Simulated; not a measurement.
# FeClO (Pmmn): equation of state

One table from this session's results is given with a row withheld; the runs are named, their logs left out.

The COD entry's cell or inner coordinates are ideal or old and differ from later refinements, so a difference from it is no clean test against experiment.

Method: DFT PBE, scalar-relativistic, plane waves, PAW.

The runs add the D3(BJ) dispersion term to the functional named. Spin polarisation is switched off on purpose; where the compound carries moments, volume, stiffness and gap are then not the real material's.

### The structure to begin with

The structure is orthorhombic, space group Pmmn (No. 59). Conventional cell: a = 3.141 Å, b = 3.680 Å, c = 7.426 Å, α = 90.00°, β = 90.00°, γ = 90.00°. Around Fe (site symmetry mm2) lie 4 O at 1.88 to 1.99 Å and 2 Cl at 2.22 Å. Cl (site symmetry mm2) is surrounded by 2 Fe at 2.22 Å. O (site symmetry mm2) has 4 Fe at 1.88 to 1.99 Å as nearest neighbours.

Structure file:

```
Fe Cl O
1.0
     3.14127    0.00000    0.00000
     0.00000    3.67972    0.00000
     0.00000    0.00000    7.42551
Fe Cl O
2 2 2
Cartesian
  0.0000 1.8399 0.8127
  1.5706 0.0000 6.6128
  1.5706 1.8399 2.3758
  0.0000 0.0000 5.0497
  1.5706 1.8399 7.0132
  0.0000 0.0000 0.4123
```

An earlier run at PBE left this cell at 14.305 Å³/atom and -0.01 GPa (10×8×4 mesh).

Volume factors to run: 0.980, 1.020, 0.960, 1.040.

The first run:

Contents of input.yaml:

```yaml
crystal:
  lattice:
    - [3.1201834049, 0.0, 0.0]
    - [0.0, 3.6550191556, 0.0]
    - [0.0, 0.0, 7.3756682068]
  atoms:
    - { symbol: Fe, position: [0.0, 0.5, 0.1094413354] }
    - { symbol: Fe, position: [0.5, 0.0, 0.8905586646] }
    - { symbol: Cl, position: [0.5, 0.5, 0.3199470722] }
    - { symbol: Cl, position: [0.0, 0.0, 0.6800529278] }
    - { symbol: O, position: [0.5, 0.5, 0.9444725916] }
    - { symbol: O, position: [0.0, 0.0, 0.0555274084] }
basis:
  ecutwfc: 420
  ecutrho_ratio: 4
kpoints:
  mp_grid: { grid: [10, 8, 4] }
hamiltonian:
  xc: pbe
  dispersion: d3bj
scf:
  occupations: { method: gaussian, width: 0.05 }
output:
  forces: true
  stress: true
  eigenvalues: true
relax:
  f_tol: 0.01
  max_steps: 40
  cell: { stress_tol: 0.1, fix: [volume] }
```

Command:

```console
$ dft run input.yaml --threads 2 --pin off --max-ram 5120MiB --backend cpu --events-out ev --progress --plain --runs-dir out
```

Among the steps run: Volume × 0.980; Volume × 1.020; Volume × 0.960; Scaling the volume by 1.040.

One table of the session follows, with a row left open; its other results are not shown here.

It belongs to the step «Energy and pressure against volume». 

| volume (Å³/atom) | energy (meV/atom) | pressure (GPa) |
| --- | --- | --- |
| 13.733 | 2.28 | 1.42 |
| 14.019 | ? | ? |
| 14.305 | 0.00 | -0.01 |
| 14.591 | 0.43 | -0.51 |
| 14.877 | 1.54 | -0.82 |

Estimate the missing values for volume (Å³/atom) = 14.019.

Worked estimate for «energy (meV/atom)». A straight line through the neighbours (13.733, 2.28) and (14.305, 0.00) gives 2.28 + (0.00 − 2.28) × (14.019 − 13.733) / (14.305 − 13.733) = 1.14; a parabola fitted to 3 rows on both sides gives 0.62.

As computed: energy (meV/atom): 0.51; pressure (GPa): 0.63. In «energy (meV/atom)» the line misses by +0.63 and the parabola by +0.11.

Caveats from the session: Warnings in the runs' records: relaxed geometry near dispersion switch.

Cost: 5 of the runs behind this (inputs of 6 atoms) took 63 to 91 s of wall time each (median 70 s), on 2 threads of Intel Xeon Platinum 8259CL (Skylake/Cascade Lake). The hosts were shared with other jobs. The program was a development build.
